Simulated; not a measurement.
# AlIr (Pm-3m) in the unnamed code: convergence with wavefunction cutoff

Aim: find how far wavefunction cutoff must go before the results for AlIr settle, at r2SCAN. This setting moves, with any that are tied to it; all else stays.

Program: the unnamed code. These are calculated values, not measurements. Logs are shortened: lines on timing, memory, paths and dates and some standing lists are left out, and cuts for length are marked.

## (1) The structure

It takes space group Pm-3m (No. 221, cubic). Conventional cell: a = 2.995 Å, b = 2.995 Å, c = 2.995 Å, α = 90.00°, β = 90.00°, γ = 90.00°. Ir (site symmetry m-3m) is surrounded by 8 Al at 2.59 Å. Around Al (site symmetry m-3m) lie 8 Ir at 2.59 Å.

The cell comes from a database or a generator and needn't be the stable form of this composition.

## (2) With wavefunction cutoff 400 eV

Contents of input.yaml:

```yaml
crystal:
  lattice:
    - [2.99455485, 0.0, 0.0]
    - [0.0, 2.99455485, 0.0]
    - [0.0, 0.0, 2.99455485]
  atoms:
    - { symbol: Ir, position: [0.5, 0.5, 0.5] }
    - { symbol: Al, position: [0.0, 0.0, 0.0] }
hamiltonian:
  xc: r2scan
  pseudopotentials: { kind: paw, source: jth }
kpoints:
  mp_grid: { grid: [7, 7, 7] }
scf:
  occupations: { method: fermi_dirac, width: 0.05 }
output:
  forces: true
  stress: true
  eigenvalues: true
basis:
  ecutwfc: "400 eV"
```

Potentials or basis: JTH PAW.

On the command line:

```
$ dft run input.yaml --threads 2 --pin off --max-ram 5632MiB --backend cpu --events-out ev --progress --plain --runs-dir out
```

Run time: 0.66 s. Hardware: 2 threads of Arm Neoverse V2, shared host; peak memory 0.26 GiB.

What came out:

```yaml
Free_energy: -11715.6834 eV
Pressure: 0.4 GPa
Band_gap_on_the_k_mesh: none (metal or under the smearing width)
```

## (3) With wavefunction cutoff 500 eV

input.yaml: that of step 2 with these lines changed.

```diff
@@ -20,2 +20,2 @@
 basis:
-  ecutwfc: "400 eV"
+  ecutwfc: "500 eV"
```

Potentials or basis: JTH PAW.

On the command line:

```
$ dft run input.yaml --threads 2 --pin off --max-ram 5632MiB --backend cpu --events-out ev --progress --plain --runs-dir out
```

It took 0.87 s on 2 threads of Arm Neoverse V2, shared host; peak memory 0.29 GiB.

What came out:

```yaml
Free_energy: -11715.6945 eV
Pressure: 0.4 GPa
Band_gap_on_the_k_mesh: none (metal or under the smearing width)
```

## (4) With wavefunction cutoff 600 eV

input.yaml: that of step 3 with these lines changed.

```diff
@@ -20,2 +20,2 @@
 basis:
-  ecutwfc: "500 eV"
+  ecutwfc: "600 eV"
```

On the command line:

```
$ dft run input.yaml --threads 2 --pin off --max-ram 5632MiB --backend cpu --events-out ev --progress --plain --runs-dir out
```

It took 0.99 s on 2 threads of Arm Neoverse V2, shared host; peak memory 0.3 GiB.

Results:

- Free energy: -11715.6990 eV
- Pressure: 0.3 GPa
- Band gap on the k mesh: none (metal or under the smearing width)

## (5) With wavefunction cutoff 700 eV

input.yaml: that of step 4 with these lines changed.

```diff
@@ -20,2 +20,2 @@
 basis:
-  ecutwfc: "600 eV"
+  ecutwfc: "700 eV"
```

On the command line:

```
$ dft run input.yaml --threads 2 --pin off --max-ram 5632MiB --backend cpu --events-out ev --progress --plain --runs-dir out
```

Wall time 1.4 s (2 threads of Arm Neoverse V2, shared host); peak memory 0.33 GiB.

What came out:

```
Free energy            : -11715.7004 eV
Pressure               : 0.3 GPa
Band gap on the k mesh : none (metal or under the smearing width)
```

## (6) With wavefunction cutoff 850 eV

input.yaml: that of step 5 with these lines changed.

```diff
@@ -20,2 +20,2 @@
 basis:
-  ecutwfc: "700 eV"
+  ecutwfc: "850 eV"
```

Potentials or basis: JTH PAW.

On the command line:

```
$ dft run input.yaml --threads 2 --pin off --max-ram 5632MiB --backend cpu --events-out ev --progress --plain --runs-dir out
```

Run time: 1.7 s. Hardware: 2 threads of Arm Neoverse V2, shared host; peak memory 0.37 GiB.

Results (log left out):

```
Free energy            : -11715.7010 eV
Pressure               : 0.3 GPa
Band gap on the k mesh : none (metal or under the smearing width)
```

## (7) With wavefunction cutoff 1000 eV

input.yaml: that of step 6 with these lines changed.

```diff
@@ -20,2 +20,2 @@
 basis:
-  ecutwfc: "850 eV"
+  ecutwfc: "1000 eV"
```

On the command line:

```
$ dft run input.yaml --threads 2 --pin off --max-ram 5632MiB --backend cpu --events-out ev --progress --plain --runs-dir out
```

Run time: 2 s. Hardware: 2 threads of Arm Neoverse V2, shared host; peak memory 0.41 GiB.

It converged, with:

```yaml
Free_energy: -11715.7015 eV
Pressure: 0.3 GPa
Band_gap_on_the_k_mesh: none (metal or under the smearing width)
```

## (8) With wavefunction cutoff 1200 eV

input.yaml: that of step 7 with these lines changed.

```diff
@@ -20,2 +20,2 @@
 basis:
-  ecutwfc: "1000 eV"
+  ecutwfc: "1200 eV"
```

On the command line:

```
$ dft run input.yaml --threads 2 --pin off --max-ram 5632MiB --backend cpu --events-out ev --progress --plain --runs-dir out
```

Wall time 2.8 s (2 threads of Arm Neoverse V2, shared host); peak memory 0.48 GiB.

It converged, with:

* Free energy: -11715.7019 eV
* Pressure: 0.3 GPa
* Band gap on the k mesh: none (metal or under the smearing width)

## (9) With wavefunction cutoff 1400 eV

input.yaml: that of step 8 with these lines changed.

```diff
@@ -20,2 +20,2 @@
 basis:
-  ecutwfc: "1200 eV"
+  ecutwfc: "1400 eV"
```

Potentials or basis: JTH PAW.

On the command line:

```
$ dft run input.yaml --threads 2 --pin off --max-ram 5632MiB --backend cpu --events-out ev --progress --plain --runs-dir out
```

Wall time 3.7 s (2 threads of Arm Neoverse V2, shared host); peak memory 0.57 GiB.

It converged, with:

```
Free energy            : -11715.7022 eV
Pressure               : 0.3 GPa
Band gap on the k mesh : none (metal or under the smearing width)
```

## (10) With wavefunction cutoff 1700 eV

input.yaml: that of step 9 with these lines changed.

```diff
@@ -20,2 +20,2 @@
 basis:
-  ecutwfc: "1400 eV"
+  ecutwfc: "1700 eV"
```

Potentials or basis: JTH PAW.

On the command line:

```
$ dft run input.yaml --threads 2 --pin off --max-ram 5632MiB --backend cpu --events-out ev --progress --plain --runs-dir out
```

Output:

```text
Warning: the checks of this Ir dataset prove no rule for summing its radial tables, as where they were carried onto another mesh than they were made on, and Gregory's rule is taken, under which a leading mesh point left out moves its sums only by what lay on the interval it spanned. That does not make them correct, and they differ from Quantum ESPRESSO's on this file; a re-export a fraction of a mesh step off can move them. hamiltonian.pseudopotentials.radial_quadrature: simpson_from_first_knot sums it by `pw.x`'s rule; on a PAW file no value gives `pw.x`'s numbers. What more to know: hamiltonian.pseudopotentials.radial_quadrature, in the input reference
Warning: the checks of this Al dataset prove no rule for summing its radial tables, as where they were carried onto another mesh than they were made on, and Gregory's rule is taken, under which a leading mesh point left out moves its sums only by what lay on the interval it spanned. That does not make them correct, and they differ from Quantum ESPRESSO's on this file; a re-export a fraction of a mesh step off can move them. hamiltonian.pseudopotentials.radial_quadrature: simpson_from_first_knot sums it by `pw.x`'s rule; on a PAW file no value gives `pw.x`'s numbers. What more to know: hamiltonian.pseudopotentials.radial_quadrature, in the input reference
Warning: RAYON_NUM_THREADS=2 ignored (pool sized by the plan → 2); use --threads N
Engine: dft, aarch64-unknown-linux-gnu
Pseudopotentials: kind: paw
Pseudopotential: Ir, paw, valence charge 15, recommended cutoff 720 eV (normal), Ir.paw
Pseudopotential: Al, paw, valence charge 3, recommended cutoff 570 eV (normal), Al.paw
Functional definition: r2SCAN
  parameter k0 = 0.174
  parameter k1 = 0.065
  parameter a1 = 4.9479
  exchange = r2scan_x(k0 = k0, k1 = k1, a1 = a1)
  correlation = r2scan_c
Crystal: 2 atoms, lattice volume = 26.853 Å³
Basis set: ecut = 1700 eV, 4337 PW (Γ), exchange–correlation on 180×180×180 points (64 copies of the dense FFT grid, shifted against one another)
Bands: 13, of which v1, the nominal top of the filled ones, is band 9 counted from 1 (8 counted from 0)
Symmetry: 48 space group operations
Space group: Pm-3m (ITA 221), of the structure as read, at distance tolerance 3.0e-5 Å
k-points: 20 of 343
Non-local potential: Ir, projectors of the file, l = 0: 2, l = 1: 2, l = 2: 2
Non-local potential: Al, projectors of the file, l = 0: 2, l = 1: 2
PAW form: soft (Blöchl's): semilocal exchange-correlation on the pseudo side does not see the compensation charge
PAW frozen core: Ir, regenerated for the run's functional (the file was generated under x = pbe(κ = 0.804, μ = 0.2195149727645171), c = pbe(β = 0.06672455060314922))
PAW frozen core: Al, regenerated for the run's functional (the file was generated under x = pbe(κ = 0.804, μ = 0.2195149727645171), c = pbe(β = 0.06672455060314922))
[... 13 lines left out ...]
SCF 1 converged in 7 iterations: F = -11715.702864 eV  dr2 = 2.38e-9
SCF converged after 7 iterations
Free energy (F): -11715.702864 eV
Harris-Foulkes:  -11715.702864 eV  (|F-HF|=1.01e-9)
Internal energy: -11715.699347 eV  (E = F + TS)
E sigma→0 (E₀):  -11715.701105 eV
Entropy (-TS):   -0.003517 eV (-1.759 meV/atom)
Fermi energy:    18.611694 eV
--- Per-component energies (eV) ---
  E_band       = -33.387195
  E_kinetic    = 291.422600
  E_local      = -1163.869956  (includes V_loc(G=0)·N_el)
  E_nonlocal   = 452.240603
  E_hartree    = 396.315018
  E_xc         = -121.510227
  E_vxc        = -164.147098  (∫ρ·V_xc dr)
  E_paw        = -9800.766733  (= ΣΔE_a)
  E_vpaw       = -252.744131  (= ΣTr[D̂ρ^β])
  E_aug_tail   = 0.000024  (compensation charges beyond the density's cutoff)
  E_vtau       = 11.079148  (kinetic-family band-sum trace: ∫τ·v_τ [+ j·A + Jᵃ·Aᵃ] dr)
  E_ewald      = -1769.813240
  E_core_change = 0.282563  (= ΣΔE_core)
  E_smearing   = -0.003517  (= −TS)
  E_closure    = 0.000000  (closes the sum)
  Σ components = -11715.702864   (vs F -11715.702864, Δ=0.00e0)
--- Forces (eV/Å), atoms counted from 1 ---
  atom   1  Ir     0.00000000    -0.00000000     0.00000000
  atom   2  Al    -0.00000000     0.00000000     0.00000000
  max |Σ_I F_I| component: 2.79e-30 eV/Å
--- Stress (GPa, compression-positive) ---
        0.282733       0.000000      -0.000000
       -0.000000       0.282733       0.000000
        0.000000       0.000000       0.282733
  P = ⅓ Tr σ = 0.2827 GPa (2.827 kbar)
--- Band table (eV; the first three rows and the last of 20) ---
  k-point 0: bands = ["-32.5712", "-32.5712", "-32.5712", "5.6199", "12.4626", "12.4626", "16.5803", "16.5803", "16.5803", "23.0910", "23.0910", "23.0910", "26.7596"]
  k-point 1: bands = ["-32.6043", "-32.5685", "-32.5685", "6.0517", "12.6005", "12.6041", "16.0833", "16.0833", "16.6324", "21.4083", "23.9111", "23.9111", "26.7752"]
  k-point 2: bands = ["-32.6780", "-32.5623", "-32.5623", "7.2577", "12.5270", "12.9491", "15.2093", "15.2093", "16.7524", "19.3851", "25.7358", "25.7358", "26.1183"]
  k-point 19: bands = ["-32.7009", "-32.7003", "-32.7003", "11.2134", "11.5559", "11.5559", "17.5930", "17.5930", "18.7137", "20.6605", "21.4013", "21.4013", "25.7753"]
```

It took 4.5 s on 2 threads of Arm Neoverse V2, shared host; peak memory 0.71 GiB.

Results:

```yaml
Free_energy: -11715.7029 eV
Pressure: 0.3 GPa
Band_gap_on_the_k_mesh: none (metal or under the smearing width)
```

## (11) Result

| wavefunction cutoff | energy less the tightest run, at zero smearing (meV/atom) | pressure (GPa) | SCF cycles | CPU time (s) | peak memory (GiB) |
| --- | --- | --- | --- | --- | --- |
| 400 eV | 9.73 | 0.44 | 7 | 1.2 | 0.26 |
| 500 eV | 4.17 | 0.36 | 7 | 1.6 | 0.29 |
| 600 eV | 1.94 | 0.33 | 7 | 1.8 | 0.3 |
| 700 eV | 1.24 | 0.32 | 7 | 2.6 | 0.33 |
| 850 eV | 0.91 | 0.31 | 7 | 3.3 | 0.37 |
| 1000 eV | 0.67 | 0.30 | 7 | 3.9 | 0.41 |
| 1200 eV | 0.49 | 0.30 | 7 | 5.4 | 0.48 |
| 1400 eV | 0.32 | 0.29 | 7 | 7.1 | 0.57 |
| 1700 eV | 0.00 | 0.28 | 7 | 8.8 | 0.71 |

Against the tightest run, the energy stays within 1 meV/atom from 850 eV on; the pressure stays within 0.1 GPa from 500 eV on. The tightest run that finished is the yardstick and may itself not be fully converged.
